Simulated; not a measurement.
Run this with the program's Python interface and show what comes out.

Script `bands_gabi.py`:
```python
"""Band structure of GaBi."""

from dataclasses import dataclass
import sys
import warnings

import dft as az
import numpy as np
from pymatgen.core import Structure
from scipy.ndimage import map_coordinates


@dataclass
class Settings:
    k_length: int = 24
    xc: str = "lda"
    n_empty: int = 8


opts = Settings()


def main() -> None:
    warnings.simplefilter("ignore", az.DeckWarning)

    lattice = az.Lattice.of(
        (0.0, 3.182664, 3.182664),
        (3.182664, 0.0, 3.182664),
        (3.182664, 3.182664, 0.0),
    )
    sites = [
        ("Ga", (0.25, 0.25, 0.25)),
        ("Bi", (0.0, 0.0, 0.0)),
    ]
    structure = az.Crystal(lattice=lattice)
    for symbol, position in sites:
        structure = structure.atom(symbol, position)

    # high-symmetry points in fractions of the reciprocal vectors
    path = [
        ("K", (-0.375, 0.0, 0.375)),
        ("G", (0.0, 0.0, 0.0)),
        ("L", (0.0, 0.0, 0.5)),
        ("W", (-0.5, -0.25, 0.25)),
        ("X", (-0.5, -0.5, 0.0)),
    ]
    model = (
        structure.calculation()
        .kpoints(length=opts.k_length)
        .occupations(az.OccupationsMethod.COLD)
        .functional(opts.xc)
        .band_structure([point for _, point in path], intervals=6)
        .scf(extra_bands=opts.n_empty)
        .density()
        .density_of_states(energy_step=0.1, nscf_kmesh_spacing=0.2)
        .band_table()
    )
    try:
        res = model.run()
    except az.NonConvergedError as error:
        sys.exit(f"no convergence: {error}")
    except az.RefusalError as error:
        sys.exit(f"input refused: {error}")
    summary = res.report

    print(f"free energy      {summary['free_energy_ev']:.5f} eV")
    print(f"per atom         {summary['free_energy_ev'] / len(res.lattice.sites):.5f} eV")
    print(f"SCF iterations   {summary['n_iterations']}  (converged: {summary['converged']})")

    final = Structure(res.lattice.cell_ang, [s.symbol for s in res.lattice.sites], [s.position_frac for s in res.lattice.sites])
    # the grid holds the pseudo-density, which differs from the true one inside the cores
    rho = res.density()
    total = sum(channel.density_e_per_ang3 for channel in rho.channels[:2])
    grid_cell = np.asarray(rho.fft_grid_basis) @ res.lattice.cell_ang
    partner = min(final.get_neighbors(final[0], 5.0), key=lambda n: n.nn_distance)
    line = np.linspace(final[0].coords, partner.coords, 11)
    points = (line @ np.linalg.inv(grid_cell)) * rho.dims
    values = map_coordinates(total, points.T, order=3, mode="grid-wrap")
    print(f"from {final[0].specie} to {partner.specie}, {partner.nn_distance:.3f} A")
    for t, value in zip(np.linspace(0, partner.nn_distance, 11), values):
        print(f"{t:7.3f} A  {value:9.4f} e/A^3")

    dos = res.density_of_states()
    energy = np.asarray(dos.energies_ev) - dos.fermi_ev
    top = min(levels[-1] for levels in summary["eigenvalues_ev"]) - dos.fermi_ev  # the computed bands end here
    total = np.asarray(dos.spin_summed_g_bin_mean_per_ev)
    print("E - E_F (eV)   states/eV")
    for e in np.arange(-6, min(8, top), 1.0):
        print(f"{e:8.1f} {np.interp(e, energy, total):12.3f}")

    bands = res.band_structure()
    fermi = bands.fermi_energy_ev
    print(f"zero of the bands: {fermi:.3f} eV, the Fermi level found on the SCF mesh")
    for spin, channel in enumerate(bands.channels):
        print("channel", spin, "- computed levels within 6 eV of the Fermi level")
        for i, (label, _) in enumerate(path):
            levels = channel.eigenvalues_ev[i * 6] - fermi
            print(f"  {label:3s}", " ".join(f"{e:7.3f}" for e in levels if abs(e) < 6))


if __name__ == "__main__":
    main()
```

```console
$ python bands_gabi.py
free energy      -15792.70066 eV
per atom         -7896.35033 eV
SCF iterations   6  (converged: True)
from Ga to Bi, 2.756 A
  0.000 A    52.3129 e/A^3
  0.276 A    22.6157 e/A^3
  0.551 A     2.8750 e/A^3
  0.827 A     0.6498 e/A^3
  1.103 A     0.3697 e/A^3
  1.378 A     0.3656 e/A^3
  1.654 A     0.5727 e/A^3
  1.929 A     1.5200 e/A^3
  2.205 A     4.3378 e/A^3
  2.481 A     6.9210 e/A^3
  2.756 A     8.2313 e/A^3
E - E_F (eV)   states/eV
    -6.0        1.683
    -5.0        0.365
    -4.0        0.152
    -3.0        1.933
    -2.0        1.844
    -1.0        1.390
     0.0        0.183
     1.0        0.715
     2.0        1.173
     3.0        0.831
     4.0        1.163
     5.0        1.588
     6.0        1.377
     7.0        0.943
zero of the bands: 6.999 eV, the Fermi level found on the SCF mesh
channel 0 - computed levels within 6 eV of the Fermi level
  K    -3.102  -1.796   1.400   3.726
  G    -1.757   0.278   0.278   0.278   2.945   2.945   2.945   5.051
  L    -0.829  -0.829  -0.197   3.948   3.948
  W    -2.875  -2.630   3.534   3.725   4.488   4.828
  X    -2.157  -2.157   1.075   1.228
```

Caveats:
- Total energies depend on the potentials; only differences at equal settings carry meaning.
- For a metal this k-point mesh is coarse: on a finer one energies can move by several to tens of meV an atom and pressures by half a GPa or more, differences at one mesh by less.
- Densities and potentials on the grid are those of the valence electrons, and inside the cores they hang on the potentials used.
- This cell is a computed structure, which may not be the phase found in nature.
- Gaps and levels are Kohn-Sham values on a finite set of k-points, without spin-orbit coupling.
- The computed bands are complete only to about 8.5 eV above the Fermi level; beyond that the density of states is undercounted.
- Finished in 3.7 s on 1 thread of Intel(R) Xeon(R) 6975P-C (Granite Rapids), with other jobs on the host, peak memory 0.45 GiB.
